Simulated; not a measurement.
# CoPdO2 (R-3m): further runs, part 2 of 3

Earlier steps stand in the parts before.

### Step 3. Elastic constants, LDA, collinear spin, ferromagnetic start

input.yaml reads:

```yaml
crystal:
  lattice:
    - [1.4316899074, 0.8265865534, 5.9577715763]
    - [-1.4316899074, 0.8265865534, 5.9577715763]
    - [0.0, -1.6531731068, 5.9577715763]
  atoms:
    - { symbol: Pd, position: [0.0, 0.0, 0.0] }
    - { symbol: Co, position: [0.5, 0.5, 0.5], spin: 2.0 }
    - { symbol: O, position: [0.112476, 0.112476, 0.112476] }
    - { symbol: O, position: [0.887524, 0.887524, 0.887524] }
hamiltonian:
  xc: lda
  pseudopotentials: { kind: paw }
magnetization:
  spin_polarized: true
kpoints:
  mp_grid: { grid: [8, 8, 8] }
scf:
  occupations: { method: fermi_dirac, width: 0.05 }
output:
  forces: true
  stress: true
elastic:
  mode: relaxed_ion
  stencil: two_point
```

Potentials or basis: built-in PAW.

Command:

```bash
dft run input.yaml --threads 2 --pin off --max-ram 5632MiB --backend cpu --events-out ev --progress --plain --runs-dir out
```

The program printed:

```text
Warning: RAYON_NUM_THREADS=2 ignored (pool sized by the plan → 2); use --threads N
Engine: dft, x86_64-unknown-linux-gnu
Pseudopotentials: kind: paw
Pseudopotential: Pd, paw, valence charge 18, recommended cutoff 420 eV (normal), Pd.paw
Pseudopotential: Co, paw, valence charge 17, recommended cutoff 420 eV (normal), Co.paw
Pseudopotential: O, paw, valence charge 6, recommended cutoff 420 eV (normal), O.paw
Functional definition: SPW92
  exchange = slater_x
  correlation = pw_c
Crystal: 4 atoms, lattice volume = 42.303 Å³
Basis set: ecut = 420 eV, 829 PW (Γ)
Bands: 30, of which v1, the nominal top of the filled ones, is band 24 counted from 1 (23 counted from 0)
Symmetry: 12 space group operations
Space group: R-3m (ITA 166), of the structure as read, at distance tolerance 3.5e-5 Å
Magnetic group: BNS 166.97 (UNI 1327), of the structure as read, at distance tolerance 3.5e-5 Å
k-points: 65 of 512
Non-local potential: Pd, projectors of the file, l = 0: 2, l = 1: 2, l = 2: 2, l = 3: 1
Non-local potential: Co, projectors of the file, l = 0: 3, l = 1: 2, l = 2: 3, l = 3: 1
Non-local potential: O, projectors of the file, l = 0: 2, l = 1: 2, l = 2: 1
PAW form: soft (Blöchl's): semilocal exchange-correlation on the pseudo side does not see the compensation charge
PAW frozen core: Pd, regenerated for the run's functional, and the local potential with it (the file was generated under x = pbe(κ = 0.804, μ = 0.2195149727645171), c = pbe(β = 0.06672455060314922))
PAW frozen core: Co, regenerated for the run's functional, and the local potential with it (the file was generated under x = pbe(κ = 0.804, μ = 0.2195149727645171), c = pbe(β = 0.06672455060314922))
PAW frozen core: O, regenerated for the run's functional, and the local potential with it (the file was generated under x = pbe(κ = 0.804, μ = 0.2195149727645171), c = pbe(β = 0.06672455060314922))
PAW one-centre angular grid: Pd, 590 points (default); XC on 64 Gauss nodes
[... 418 lines left out ...]
  k-point 2 ↑: bands = ["-80.8093", "-70.3287", "-44.5449", "-44.5186", "-44.4208", "-36.4643", "-35.9326", "-35.8565", "-6.1283", "-4.7870", "6.0910", "6.8420", "8.0370", "8.4399", "9.8972", "9.9839", "10.3786", "11.5112", "11.7451", "12.2647", "12.4107", "12.7479", "13.2094", "13.2299", "15.0179", "15.4995", "17.1188", "22.2953", "24.3113"]
  k-point 64 ↓: bands = ["-80.8124", "-70.3391", "-44.5105", "-44.5105", "-44.4260", "-36.4766", "-35.8313", "-35.8313", "-6.6403", "-5.0335", "6.5716", "7.7986", "7.7986", "8.2067", "8.9343", "10.5067", "10.5067", "11.4368", "11.4368", "12.3389", "12.3389", "13.1203", "13.1203", "13.4639", "15.5948", "15.5948", "17.6827", "18.9513", "22.8571"]
--- Elastic constants: 3 strain directions × 2 members + reference (group order 12) ---
  dense FFT box of the reference and of every strained cell: 45×45×45
  strains applied: 11, 33, 23; error gains: componentwise 1.00 (the most a stress slope's error grows in a printed constant), spectral 1.41 (1 for all six strains in a standard setting)
  reference relaxed by the batch: 4 steps; max|allowed force component| 3.69e-1 eV/Å at the deck's positions, 3.80e-6 at the last accepted step, 3.96e-6 by the solve of record
  largest displacement 1.6e-2 Å; the constants are those of the deck's cell at these positions:
  atoms:
    - { symbol: Pd, position: [-2.4264154443214028e-20, -2.4264154443214028e-20, -2.4264154443214055e-20] }
    - { symbol: Co, position: [0.5, 0.5, 0.5] }
    - { symbol: O, position: [0.11339145716366866, 0.11339145716366866, 0.11339145716366866] }
    - { symbol: O, position: [0.8866085428363314, 0.8866085428363314, 0.8866085428363314] }
  C = ∂σ_k/∂η_j (tension-positive GPa; Voigt order 11 22 33 23 13 12):
       269.261     95.877    109.043     -4.493      0.000      0.000
        95.877    269.261    109.043      4.493      0.000      0.000
       104.798    104.798    426.155     -0.000      0.000      0.000
        -4.482      4.482      0.000     70.196      0.000      0.000
        -0.000      0.000     -0.000     -0.000     70.196     -4.482
         0.000     -0.000     -0.000     -0.000     -4.493     86.692
  reference stress σ⁰ (GPa):     15.377     15.377     19.663      0.000     -0.000     -0.000
  C* (energy form; C + prestress term) asymmetry max|C*_kj − C*_jk| = 4.130e-2 GPa — a small one proves nothing (zero by symmetry where the batch's group is 432, −43m or m−3m); a large one is finite-difference/SCF noise where every solve meets its electron count
  moduli (Voigt/Reuss/Hill, GPa): K = 176.01/168.08/172.04   G = 89.08/83.77/86.42   E = 222.09   ν = 0.285
  mechanically stable: yes (min eigenvalue of sym C = 69.05 GPa)
  the stresses are not corrected for the forces that the relaxations left standing (`elastic.f_tol`)
  strain η (Voigt 11):  stress-route row diagonal C_11 = 269.26 GPa, energy-path curvature d²(F+E_count+ΔE)/dδ²/Ω₀ = 269.80 GPa
         δ    σ_11 (GPa)             F (eV)   n_scf  n_hpsi   n_pw
    -2.000e-3      14.8350      -13016.3956605       2   34956    838   relax 3 steps, max|allowed force component| 1.76e-5 eV/Å
     2.000e-3      15.9120      -13016.3795075       3   48248    839   relax 3 steps, max|allowed force component| 1.85e-7 eV/Å
  strain η (Voigt 33):  stress-route row diagonal C_33 = 426.15 GPa, energy-path curvature d²(F+E_count+ΔE)/dδ²/Ω₀ = 427.78 GPa
         δ    σ_33 (GPa)             F (eV)   n_scf  n_hpsi   n_pw
    -2.000e-3      18.8020      -13016.3979026       2   15312    838   relax 2 steps, max|allowed force component| 3.72e-5 eV/Å
     2.000e-3      20.5066      -13016.3770978       3   20902    847   relax 3 steps, max|allowed force component| 9.04e-8 eV/Å
  strain η (Voigt 23):  stress-route row diagonal C_44 = 70.20 GPa, energy-path curvature d²(F+E_count+ΔE)/dδ²/Ω₀ = 62.28 GPa
         δ    σ_23 (GPa)             F (eV)   n_scf  n_hpsi   n_pw
    -2.000e-3      -0.1405      -13016.3876368       3   48893    838   relax 3 steps, max|allowed force component| 1.35e-5 eV/Å
     2.000e-3       0.1403      -13016.3876481       2   35305    838   relax 3 steps, max|allowed force component| 1.33e-5 eV/Å
```

elastic_members.tsv:

```text
# convention: tension-positive GPa; Voigt order 11 22 33 23 13 12; engineering shear strains; stresses and constants hold the Pulay correction, whose part of sigma0, of c and of each member's stress the lines and columns named pulay_correction_..._gpa give (of c_energy it is that of c and, on the columns of strains 1 to 3, that of sigma0; of a layer's constants it is that of c in the plane, times a tenth of its plane spacing in ang); where a line pulay_correction_withheld stands none holds it
[... 14 lines left out ...]
3	2.0000000000e-3	1.5368084403e1	1.5385866104e1	1.9663137838e1	1.4028637149e-1	-4.5164168069e-16	2.7793334197e-16	-1.3016387648e4	-1.3016378618e4	2	35305	838	3	1.3282191086e-5	0.0000000000e0	-9.1778396813e-1	-9.1679952891e-1	-8.8904883872e-1	1.0895265574e-3	-1.3570963963e-18	1.0856771171e-18	2.4951486497e-4	0.0000000000e0
```

Run time: 3.8 min. Hardware: 2 threads of Intel Xeon at 2.50GHz (Skylake/Cascade Lake), shared host; peak memory 0.66 GiB.

What came out:

```
Free energy            : -13016.3877 eV
Pressure               : -16.8 GPa
Band gap on the k mesh : none (metal or under the smearing width)
Net moment             : 0.00 μB per cell
Absolute moment        : 0.00 μB per cell
Voigt bulk modulus     : 176 GPa
```

Stress tensor (GPa, compression positive):
```
-15.38   0.00   0.00
  0.00 -15.38   0.00
  0.00   0.00 -19.66
```

Levels at points of the mesh, in eV from the Fermi level:
Spin up:
```
              k point  band 21  band 22  band 23  band 24  band 25  band 26  band 27  band 28
   (0.00, 0.00, 0.00)    -1.44    -1.24    -1.24    -0.72     2.17     2.17     2.86     6.36
  (0.00, 0.00, -0.50)    -0.79    -0.53    -0.14     0.87     1.35     1.74     3.52     8.12
 (0.00, -0.50, -0.50)    -0.78    -0.62    -0.14     0.24     2.04     2.10     3.54     8.80
(-0.50, -0.50, -0.50)    -1.37    -0.59    -0.59    -0.24     1.89     1.89     3.98     5.24
```
Spin down:
```tsv
k point	band 22	band 23	band 24	band 25	band 26	band 27
(0.00, 0.00, 0.00)	-1.24	-1.24	-0.72	2.17	2.17	2.86
(0.00, 0.00, -0.50)	-0.53	-0.14	0.87	1.35	1.74	3.52
(0.00, -0.50, -0.50)	-0.62	-0.14	0.24	2.04	2.10	3.54
(-0.50, -0.50, -0.50)	-0.59	-0.59	-0.24	1.89	1.89	3.98
```

Elastic tensor in Voigt notation (GPa, in the Cartesian axes of the cell as first typed):
```
269  96 109  -4   0   0
 96 269 109   4   0   0
105 105 426   0   0   0
 -4   4   0  70   0   0
  0   0   0   0  70  -4
  0   0   0   0  -4  87
```

Caveat: the cell is more than 3 GPa from zero pressure, which shifts response properties; the starting moments collapsed, and a magnetic state may lie lower; elastic constants of metals need much finer meshes, so these are rough; so large a pressure means that the cell lies far from this level's equilibrium, or that cutoff or potentials fall short; the pressure holds a Pulay correction of +0.9 GPa for the finite cutoff; semilocal functionals often make such compounds metallic where correlation or magnetic order opens a gap, which also shifts bond lengths; the PAW data sets come from PBE, with cores solved anew for the run's functional, which leaves a small shift of forces and pressure. With open d or f shells a metallic result of LDA can be an artefact of self-interaction; +U or a hybrid may open a gap.

### Step 4. Phonons, LDA, collinear spin, ferromagnetic start

Changes to input.yaml since step 3:

```diff
@@ -19,7 +19,3 @@
   occupations: { method: fermi_dirac, width: 0.05 }
-output:
-  forces: true
-  stress: true
-elastic:
-  mode: relaxed_ion
-  stencil: two_point
+phonons:
+  method: dfpt
```

Potentials or basis: built-in PAW.

Command:

```bash
dft run input.yaml --threads 2 --pin off --max-ram 5632MiB --backend cpu --events-out ev --progress --plain --runs-dir out
```

The program printed:

```text
Warning: RAYON_NUM_THREADS=2 ignored (pool sized by the plan → 2); use --threads N
Engine: dft, x86_64-unknown-linux-gnu
Pseudopotentials: kind: paw
Pseudopotential: Pd, paw, valence charge 18, recommended cutoff 420 eV (normal), Pd.paw
Pseudopotential: Co, paw, valence charge 17, recommended cutoff 420 eV (normal), Co.paw
Pseudopotential: O, paw, valence charge 6, recommended cutoff 420 eV (normal), O.paw
Functional definition: SPW92
  exchange = slater_x
  correlation = pw_c
Crystal: 4 atoms, lattice volume = 42.303 Å³
Basis set: ecut = 420 eV, 829 PW (Γ), exchange–correlation on 90×90×90 points (8 copies of the dense FFT grid, shifted against one another)
Bands: 30, of which v1, the nominal top of the filled ones, is band 24 counted from 1 (23 counted from 0)
Symmetry: 12 space group operations
Space group: R-3m (ITA 166), of the structure as read, at distance tolerance 3.5e-5 Å
Magnetic group: BNS 166.97 (UNI 1327), of the structure as read, at distance tolerance 3.5e-5 Å
k-points: 65 of 512
Non-local potential: Pd, projectors of the file, l = 0: 2, l = 1: 2, l = 2: 2, l = 3: 1
[... 43 lines left out ...]
  E_band       = -527.318420
  E_kinetic    = 1307.435605
  E_local      = -6098.578902  (includes V_loc(G=0)·N_el)
  E_nonlocal   = 782.243240
  E_hartree    = 2482.991538
  E_xc         = -466.967984
  E_vxc        = -598.062168  (∫ρ·V_xc dr)
  E_paw        = -5365.154036  (= ΣΔE_a)
  E_vpaw       = -886.344272  (= ΣTr[D̂ρ^β])
  E_aug_tail   = 0.005003  (compensation charges beyond the density's cutoff)
  E_ewald      = -5659.630956
  E_core_change = 1.292827  (= ΣΔE_core)
  E_smearing   = -0.017992  (= −TS)
  E_closure    = 0.000000  (closes the sum)
  Σ components = -13016.381656   (vs F -13016.381656, Δ=0.00e0)
--- Band table (eV; the first three rows and the last of 300) ---
  k-point 0 ↑: bands = ["-80.7851", "-70.3666", "-44.4718", "-44.4718", "-44.4199", "-36.5191", "-35.8528", "-35.8528", "-6.7251", "-4.8130", "5.3891", "7.8177", "7.8177", "8.8834", "9.9703", "11.0682", "11.0682", "11.4092", "11.4092", "12.2651", "12.2651", "12.4661", "12.4661", "12.9600", "15.8318", "15.8318", "16.6734", "20.0729", "22.8658"]
  k-point 1 ↑: bands = ["-80.7841", "-70.3636", "-44.4818", "-44.4742", "-44.4184", "-36.5155", "-35.8826", "-35.8602", "-6.5473", "-4.8023", "5.5828", "7.4401", "7.9058", "9.1248", "10.1901", "10.4153", "10.6002", "11.2913", "11.6925", "12.0352", "12.2654", "12.6111", "12.8316", "13.0240", "15.4835", "15.6980", "16.9127", "20.8012", "23.2732"]
  k-point 2 ↑: bands = ["-80.7819", "-70.3563", "-44.5058", "-44.4799", "-44.4147", "-36.5068", "-35.9541", "-35.8780", "-6.0795", "-4.7903", "6.0529", "6.9083", "8.1212", "8.4483", "9.9205", "9.9596", "10.3310", "11.5008", "11.7562", "12.2558", "12.3937", "12.7447", "13.2077", "13.2512", "15.0050", "15.4540", "17.2417", "22.3291", "24.1842"]
  k-point 149 ↓: bands = ["-80.7850", "-70.3666", "-44.4718", "-44.4718", "-44.4199", "-36.5191", "-35.8528", "-35.8528", "-6.5657", "-5.0735", "6.5830", "7.9175", "7.9175", "8.1393", "8.9145", "10.4723", "10.4723", "11.4187", "11.4187", "12.3664", "12.3664", "13.1442", "13.1442", "13.4238", "15.5241", "15.5241", "17.8510", "18.9468", "22.8440"]
--- Phonons (Γ-DFPT): 6 representative perturbations + reference, on 150 of 512 k-points (Σ response iterations 21) ---
  k mesh reduced under 2 symmetry operations, with k and −k counted as one. Each operation leaves every solved perturbation unchanged. A smaller set is not used because it would not reduce the number of displacements times k-points to solve
  ASR residual: 1.414e-3 → 0.000e0 eV/Å²; symmetrization residual: 3.551e-6 eV/Å²
  ASR residual per site (eV/Å²): 9.36e-4 1.41e-3 6.34e-5 6.34e-5
  Γ frequencies (cm⁻¹): 0.00 0.00 0.00 158.09 158.09 275.12 448.24 448.24 596.34 596.34 620.54 622.32
  non-analytic LO–TO correction: not included (Born effective charges unavailable; polar crystals: no LO–TO splitting at Γ)
```

second_order_force_constants.tsv:

```text
# format = dft-second-order-force-constants/2
# a1_ang = 1.4316899073710225e0 8.265865534167302e-1 5.9577715763e0
[... 43 lines left out ...]
1	1	0	0	0	1	2.2373334077751487e1	-1.7933398723715408e-23	-2.2299946715169117e-23	-1.7933398723715408e-23	2.237333407775148e1	1.6871545237298736e-15	-2.2299946715169117e-23	1.6871545237298734e-15	2.321627702079668e1
[... 8 lines left out ...]
3	2	0	0	0	2	1.830731378381472e0	-8.031134360789802e-24	-7.623142460149942e-24	-8.031135168139633e-24	1.8307313783814718e0	-1.287613898424482e-17	-1.0432347409212883e-23	-1.2876137536678667e-17	-2.178665092611496e0
3	3	0	0	0	3	1.3651870250629354e1	8.433428132681247e-25	2.1768389789618947e-24	8.433428132681232e-25	1.3651870250629353e1	1.2630029202178215e-15	2.1768389789618947e-24	1.2630029202178215e-15	2.047648553635741e1
```

It took 11 min on 2 threads of Intel Xeon at 2.50GHz (Skylake/Cascade Lake), shared host; peak memory 1.3 GiB.

What came out:

```yaml
Free_energy: -13016.3817 eV
Band_gap_on_the_k_mesh: none (metal or under the smearing width)
Net_moment: 0.00 μB per cell
Absolute_moment: 0.00 μB per cell
Highest_phonon_frequency_at_Γ: 622 cm⁻¹
```

Phonon frequencies in cm⁻¹ (negative: imaginary):
| q point | frequencies |
| --- | --- |
| (0.000, 0.000, 0.000) | 0 0 0 158 158 275 448 448 596 596 621 622 |

Caveat: the starting moments collapsed, and a magnetic state may lie lower; semilocal functionals often make such compounds metallic where correlation or magnetic order opens a gap, which also shifts bond lengths; the PAW data sets come from PBE, with cores solved anew for the run's functional, which leaves a small shift of forces and pressure.

[end of part 2 of 3]
